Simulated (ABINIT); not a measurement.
# CaF2 (Fluorite) (Fm-3m) in ABINIT: settings compared

The runs below take CaF2 (Fluorite) through single point, equation of state, with PBE, PBE0.

Program: ABINIT 10.8.3 (patched build). These are calculated values, not measurements. Logs are shortened: lines on timing, memory, paths and dates and some standing lists are left out, and cuts for length are marked. The log counts tension as positive stress, the text compression.

## Step 1: The crystal as given

The structure is cubic, space group Fm-3m (No. 225). Conventional cell: a = 5.462 Å, b = 5.462 Å, c = 5.462 Å, α = 90.00°, β = 90.00°, γ = 90.00°. Around Ca (site symmetry m-3m) lie 8 F at 2.37 Å. F (site symmetry -43m) has 4 Ca at 2.37 Å as nearest neighbours.

## Step 2: Single point, PBE, 13.58 Å³/atom (uniaxial strain of 0 %)

run.abi

```
# Pseudopotentials
pp_dirpath "./"
pseudos "Ca.GGA_PBE-JTH.xml, F.GGA_PBE-JTH.xml"

# Structure
acell 7.2985328152 7.2985328152 7.2985328152
rprim
     0.0000000000     0.7071067812     0.7071067812
     0.7071067812     0.0000000000     0.7071067812
     0.7071067812     0.7071067812     0.0000000000
ntypat 2
znucl 20 9
natom 3
typat 1 2 2
xred
     0.0000000000     0.0000000000     0.0000000000
     0.7500000000     0.7500000000     0.7500000000
     0.2500000000     0.2500000000     0.2500000000

# Plane-wave basis
ecut 23.0
pawecutdg 45.0
pawxcdev 0

# k points
kptopt 1
ngkpt 8 8 8
nshiftk 1
shiftk 0.0 0.0 0.0

# Exchange and correlation
ixc 11

# Bands and occupations
nband 16
occopt 3
tsmear 0.05 eV

# SCF cycle
nstep 100
tolvrs 1.0e-9

# Output
iomode 3
prtwf 0
prteig 0
prtebands 0
enunit 1
prtden 1
prtvha 1
prtvclmb 1
prtpot 1
```

Potentials or basis: JTH PAW PBE v2.0.

Run with:

```bash
abinit run.abi > log 2>&1
```

run.abo:

```text
.Version 10.8.3 of ABINIT
 Symmetries : space group Fm -3 m (#225); Bravais cF (face-center cubic)
================================================================================
 Values of the parameters that define the memory need of the present run
     intxc =       0    ionmov =       0      iscf =      17    lmnmax =      18
     lnmax =       6     mgfft =      32  mpssoang =       3    mqgrid =    3001
     natom =       3  nloc_mem =       2    nspden =       1   nspinor =       1
    nsppol =       1      nsym =      48    n1xccc =       1    ntypat =       2
    occopt =       3   xclevel =       2
       mpw =        1472          nfft =       32768          nkpt =          29
 PAW method is used; the additional fine FFT grid is defined by:
   mgfftf=        48    nfftf =    110592
================================================================================
================================================================================

--------------------------------------------------------------------------------
------------- Echo of variables that govern the present computation ------------
--------------------------------------------------------------------------------
 -outvars: echo values of preprocessed input variables --------
            acell      7.2985328152E+00  7.2985328152E+00  7.2985328152E+00 Bohr
              amu      4.00780000E+01  1.89984032E+01
             ecut      2.30000000E+01 Hartree
           enunit           1
              ixc          11
         kptrlatt        8    0    0      0    8    0      0    0    8
          kptrlen      5.83882625E+01
            natom           3
            nband          16
            ngfft          32      32      32
          ngfftdg          48      48      48
             nkpt          29
            nstep         100
             nsym          48
           ntypat           2
           occopt           3
        pawecutdg      4.50000000E+01 Hartree
         pawxcdev           0
        prtebands           0
           prteig           0
           prtpot           1
         prtvclmb           1
           prtvha           1
            prtwf           0
            rprim      0.0000000000E+00  7.0710678120E-01  7.0710678120E-01
                       7.0710678120E-01  0.0000000000E+00  7.0710678120E-01
                       7.0710678120E-01  7.0710678120E-01  0.0000000000E+00
          spgroup         225
           tolvrs      1.00000000E-09
           tsmear      1.83746611E-03 Hartree
            typat      1  2  2
           useylm           1
           xangst      0.0000000000E+00  0.0000000000E+00  0.0000000000E+00
                       4.0964999973E+00  4.0964999973E+00  4.0964999973E+00
                       1.3654999991E+00  1.3654999991E+00  1.3654999991E+00
            xcart      0.0000000000E+00  0.0000000000E+00  0.0000000000E+00
                       7.7412630697E+00  7.7412630697E+00  7.7412630697E+00
                       2.5804210232E+00  2.5804210232E+00  2.5804210232E+00
             xred      0.0000000000E+00  0.0000000000E+00  0.0000000000E+00
                       7.5000000000E-01  7.5000000000E-01  7.5000000000E-01
                       2.5000000000E-01  2.5000000000E-01  2.5000000000E-01
            znucl       20.00000    9.00000

================================================================================

 chkinp: Checking input parameters for consistency.

================================================================================
== DATASET  1 ==================================================================

--- !DatasetInfo
iteration_state: {dtset: 1, }
dimensions: {natom: 3, nkpt: 29, mband: 16, nsppol: 1, nspinor: 1, nspden: 1, mpw: 1472, }
cutoff_energies: {ecut:  23.0, pawecutdg:  45.0, }
electrons: {nelect:   2.40000000E+01, charge:   0.00000000E+00, occopt:   3.00000000E+00, tsmear:   1.83746611E-03, }
meta: {optdriver: 0, ionmov: 0, optcell: 0, iscf: 17, paral_kgb: 0, }
...

 Exchange-correlation functional for the present dataset will be:
  GGA: Perdew-Burke-Ernzerhof functional - ixc=11
  J.P.Perdew, K.Burke, M.Ernzerhof, PRL 77, 3865 (1996)

 Real(R)+Recip(G) space primitive vectors, cartesian coordinates (Bohr,Bohr^-1):
 R(1)=  0.0000000  5.1608420  5.1608420  G(1)= -0.0968834  0.0968834  0.0968834
 R(2)=  5.1608420  0.0000000  5.1608420  G(2)=  0.0968834 -0.0968834  0.0968834
 R(3)=  5.1608420  5.1608420  0.0000000  G(3)=  0.0968834  0.0968834 -0.0968834
 Unit cell volume ucvol=  2.7491073E+02 bohr^3
 Angles (23,13,12)=  6.00000000E+01  6.00000000E+01  6.00000000E+01 degrees

 Coarse grid specifications (used for wave-functions):

 getcut: wavevector=  0.0000  0.0000  0.0000  ngfft=  32  32  32
         ecut(hartree)=     23.000   => boxcut(ratio)=   2.03089

 Fine grid specifications (used for densities):

 getcut: wavevector=  0.0000  0.0000  0.0000  ngfft=  48  48  48
         ecut(hartree)=     45.000   => boxcut(ratio)=   2.17788
[... 56 lines left out ...]
lattice_lengths: [   7.29853,    7.29853,    7.29853, ]
lattice_angles: [ 60.000,  60.000,  60.000, ] # degrees, (23, 13, 12)
lattice_volume:   2.7491073E+02
convergence: {deltae: -1.629E-11, res2:  8.466E-11, residm:  5.220E-04, diffor: null, }
etotal    :  -8.60911468E+01
entropy   :   0.00000000E+00
fermie    :   1.44092622E-01
cartesian_stress_tensor: # hartree/bohr^3
- [ -6.67240126E-05,   0.00000000E+00,   0.00000000E+00, ]
- [  0.00000000E+00,  -6.67240126E-05,   0.00000000E+00, ]
- [  0.00000000E+00,   0.00000000E+00,  -6.67240126E-05, ]
pressure_GPa:   1.9631E+00
xred      :
- [  0.0000E+00,   0.0000E+00,   0.0000E+00, Ca]
- [  7.5000E-01,   7.5000E-01,   7.5000E-01,  F]
- [  2.5000E-01,   2.5000E-01,   2.5000E-01,  F]
cartesian_forces: # hartree/bohr
- [ -0.00000000E+00,  -0.00000000E+00,  -0.00000000E+00, ]
- [ -0.00000000E+00,  -0.00000000E+00,  -0.00000000E+00, ]
- [ -0.00000000E+00,  -0.00000000E+00,  -0.00000000E+00, ]
force_length_stats: {min:   0.00000000E+00, max:   0.00000000E+00, mean:   0.00000000E+00, }
...

 Integrated electronic density in atomic spheres:
 ------------------------------------------------
 Atom  Sphere_radius  Integrated_density
    1        1.91415          7.40955056
    2        1.40289          5.71347616
    3        1.40289          5.71347616

================================================================================

 ----iterations are completed or convergence reached----

 Mean square residual over all n,k,spin=   32.572E-07; max=  52.201E-05
 reduced coordinates (array xred) for    3 atoms
       0.000000000000      0.000000000000      0.000000000000
       0.750000000000      0.750000000000      0.750000000000
       0.250000000000      0.250000000000      0.250000000000
 rms dE/dt=  0.0000E+00; max dE/dt=  0.0000E+00; dE/dt below (all hartree)
    1       0.000000000000      0.000000000000      0.000000000000
    2       0.000000000000      0.000000000000      0.000000000000
    3       0.000000000000      0.000000000000      0.000000000000

 cartesian coordinates (angstrom) at end:
    1      0.00000000000000     0.00000000000000     0.00000000000000
    2      4.09649999728889     4.09649999728889     4.09649999728889
    3      1.36549999909630     1.36549999909630     1.36549999909630

 cartesian forces (hartree/bohr) at end:
    1     -0.00000000000000    -0.00000000000000    -0.00000000000000
    2     -0.00000000000000    -0.00000000000000    -0.00000000000000
    3     -0.00000000000000    -0.00000000000000    -0.00000000000000
 frms,max,avg= 0.0000000E+00 0.0000000E+00   0.000E+00  0.000E+00  0.000E+00 h/b

 cartesian forces (eV/Angstrom) at end:
    1     -0.00000000000000    -0.00000000000000    -0.00000000000000
    2     -0.00000000000000    -0.00000000000000    -0.00000000000000
    3     -0.00000000000000    -0.00000000000000    -0.00000000000000
 frms,max,avg= 0.0000000E+00 0.0000000E+00   0.000E+00  0.000E+00  0.000E+00 e/A
 length scales=  7.298532815200  7.298532815200  7.298532815200 bohr
              =  3.862217236211  3.862217236211  3.862217236211 angstroms
 Fermi (or HOMO) energy (eV) =   3.92096   Average Vxc (eV)=  -9.52354
 Eigenvalues (   eV  ) for nkpt=  29  k points:
 kpt#   1, nband= 16, wtk=  0.00195, kpt=  0.0000  0.0000  0.0000 (reduced coord)
 -35.42186  -19.31983  -18.55157  -16.35584  -16.35584  -16.35584   -1.48530   -1.48530
  -1.48530    0.36265    0.36265    0.36265    7.90671    9.78835    9.78835   11.84619
 prteigrs : prtvol=0 or 1, do not print more k-points.

--- !EnergyTerms
iteration_state     : {dtset: 1, }
comment             : Components of total free energy in Hartree
kinetic             :  2.96880852628247E+01
hartree             :  2.31042179320986E+01
xc                  : -1.14540154525337E+01
Ewald energy        : -6.00259886781714E+01
psp_core            :  2.41431478228162E+00
local_psp           : -7.40110343797861E+01
PAW spherical_terms :  4.19327317367177E+00
internal            : -8.60911473596146E+01
'-kT*entropy'       :  1.87941908212343E-15
total_energy        : -8.60911473596146E+01
total_energy_eV     : -2.34265946316214E+03
...

--- !EnergyTermsDC
iteration_state     : {dtset: 1, }
comment             : '"Double-counting" decomposition of free energy'
band_energy         : -9.24462335904545E+00
Ewald energy        : -6.00259886781714E+01
psp_core            :  2.41431478228162E+00
xc_dc               : -1.96915300461748E+01
PAW spherical_terms :  4.56680498355894E-01
internal            : -8.60911468027542E+01
'-kT*entropy'       :  1.87941908212343E-15
total_energy_dc     : -8.60911468027542E+01
total_energy_dc_eV  : -2.34265944800920E+03
...

--- !EnergyTermsWithPAWCore
iteration_state     : {dtset: 1, }
comment             : 'Components of total free energy, including PAW core contributions'
Total energy        : -8.80446747507817E+02
Total energy DC     : -8.80446746950957E+02
Total energy (eV)   : -2.39581765154529E+04
Total energy DC (eV): -2.39581765003000E+04
...

 Cartesian components of stress tensor (hartree/bohr^3)
  sigma(1 1)= -6.67240126E-05  sigma(3 2)=  0.00000000E+00
  sigma(2 2)= -6.67240126E-05  sigma(3 1)=  0.00000000E+00
  sigma(3 3)= -6.67240126E-05  sigma(2 1)=  0.00000000E+00

-Cartesian components of stress tensor (GPa)         [Pressure=  1.9631E+00 GPa]
- sigma(1 1)= -1.96308823E+00  sigma(3 2)=  0.00000000E+00
- sigma(2 2)= -1.96308823E+00  sigma(3 1)=  0.00000000E+00
- sigma(3 3)= -1.96308823E+00  sigma(2 1)=  0.00000000E+00

== END DATASET(S) ==============================================================
================================================================================

 -outvars: echo values of variables after computation  --------
            acell      7.2985328152E+00  7.2985328152E+00  7.2985328152E+00 Bohr
           etotal     -8.6091146803E+01
            fcart     -0.0000000000E+00 -0.0000000000E+00 -0.0000000000E+00
                      -0.0000000000E+00 -0.0000000000E+00 -0.0000000000E+00
                      -0.0000000000E+00 -0.0000000000E+00 -0.0000000000E+00
            rprim      0.0000000000E+00  7.0710678120E-01  7.0710678120E-01
                       7.0710678120E-01  0.0000000000E+00  7.0710678120E-01
                       7.0710678120E-01  7.0710678120E-01  0.0000000000E+00
           strten     -6.6724012582E-05 -6.6724012582E-05 -6.6724012582E-05
                       0.0000000000E+00  0.0000000000E+00  0.0000000000E+00
           xangst      0.0000000000E+00  0.0000000000E+00  0.0000000000E+00
                       4.0964999973E+00  4.0964999973E+00  4.0964999973E+00
                       1.3654999991E+00  1.3654999991E+00  1.3654999991E+00
             xred      0.0000000000E+00  0.0000000000E+00  0.0000000000E+00
                       7.5000000000E-01  7.5000000000E-01  7.5000000000E-01
                       2.5000000000E-01  2.5000000000E-01  2.5000000000E-01
 Calculation completed.
```

Wall time 54 s (1 thread of AMD EPYC, shared host); peak memory 0.13 GiB.

Results:

```yaml
Free_energy: -2342.6594 eV
Pressure: 2.0 GPa
Band_gap_on_the_k_mesh: 7.29 eV, indirect (least direct gap 7.54 eV)
Valence_electrons_inside_the_program's_atomic_spheres: Ca 7.41; F 5.71
```

## Step 3: Single point, PBE, 13.04 Å³/atom (uniaxial strain of -4 %)

Edit run.abi of step 2 so:

```diff
@@ -5,6 +5,6 @@
 # Structure
-acell 7.2985328152 7.2985328152 7.2985328152
+acell 7.1540515003 7.1540515003 7.2985328152
 rprim
-     0.0000000000     0.7071067812     0.7071067812
-     0.7071067812     0.0000000000     0.7071067812
+     0.0000000000     0.7213873210     0.6925318282
+     0.7213873210     0.0000000000     0.6925318282
      0.7071067812     0.7071067812     0.0000000000
@@ -18,2 +18,5 @@
      0.2500000000     0.2500000000     0.2500000000
+chkprim 0
+chksymtnons 0
+tolsym 1.0e-6
```

Potentials or basis: JTH PAW PBE v2.0.

Run with:

```bash
abinit run.abi > log 2>&1
```

Run time: 95 s. Hardware: 1 thread of AMD EPYC, shared host; peak memory 0.15 GiB.

The run converged. Its results:

```yaml
Free_energy: -2342.6019 eV
Pressure: 5.8 GPa
Band_gap_on_the_k_mesh: 7.33 eV, indirect (least direct gap 7.56 eV)
Valence_electrons_inside_the_program's_atomic_spheres: Ca 7.43; F 5.71
```

## Step 4: Equation of state, PBE0

run.abi

```
# Datasets: one volume each
ndtset 7
scalecart1 3*0.9795861087
scalecart2 3*0.9864848297
scalecart3 3*0.9932883884
scalecart4 3*1.0000000000
scalecart5 3*1.0066227096
scalecart6 3*1.0131594038
scalecart7 3*1.0196128224

# Pseudopotentials
pp_dirpath "./"
pseudos "20_Ca_10_2.3_2.7_pbe_n_v1.0.psp8, 09_F_7_1.5_1.5_pbe_n_v1.0.psp8"

# Structure
acell 3*1.0
rprim
     0.0000000000     5.1608420464     5.1608420464
     5.1608420464     0.0000000000     5.1608420464
     5.1608420464     5.1608420464     0.0000000000
ntypat 2
znucl 20 9
natom 3
typat 1 2 2
xred
     0.0000000000     0.0000000000     0.0000000000
     0.7500000000     0.7500000000     0.7500000000
     0.2500000000     0.2500000000     0.2500000000

# Plane-wave basis
ecut 35.0

# k points
kptopt 1
ngkpt 3 3 3
nshiftk 1
shiftk 0.0 0.0 0.0

# Exchange and correlation
ixc 41

# Bands and occupations
nband 16
occopt 3
tsmear 0.05 eV

# SCF cycle
nstep 60
toldfe 1.0e-7

# Output
iomode 3
prtwf 0
prtden 0
prteig 0
prtebands 0
enunit 2
prtvol 2
```

Potentials or basis: SPMS NC PBE v1.0.

Run with:

```bash
mpirun --bind-to none -np 4 abinit run.abi > log 2>&1
```

Wall time 20 min (4 MPI ranks of Arm Neoverse V2, shared host); peak memory 0.56 GiB.

It converged, with:

```yaml
Equilibrium_volume: "13.57 Å³/atom (rough: see the caveat)"
Bulk_modulus: 84 GPa (rough)
```

Energy against volume, from the lowest point:
```
volume (Å³/atom)  energy (meV/atom)
          12.764              13.91
          13.036               5.93
          13.308               1.50
          13.579               0.00
          13.851               1.60
          14.122               5.73
          14.394              11.98
```

Caveat: the k mesh is coarse (spacing up to 0.66 Å⁻¹), so the values aren't converged, least of all with exact exchange; exact exchange is summed on a coarse mesh, which widens gaps by tenths of an eV; the cutoff is too short for stress, so the log's stress isn't used; pressures at fixed basis lie under the slope of the energies; the potentials were made for another functional, which shifts forces and pressure; the fit is rough or its minimum lies at the end of the range.
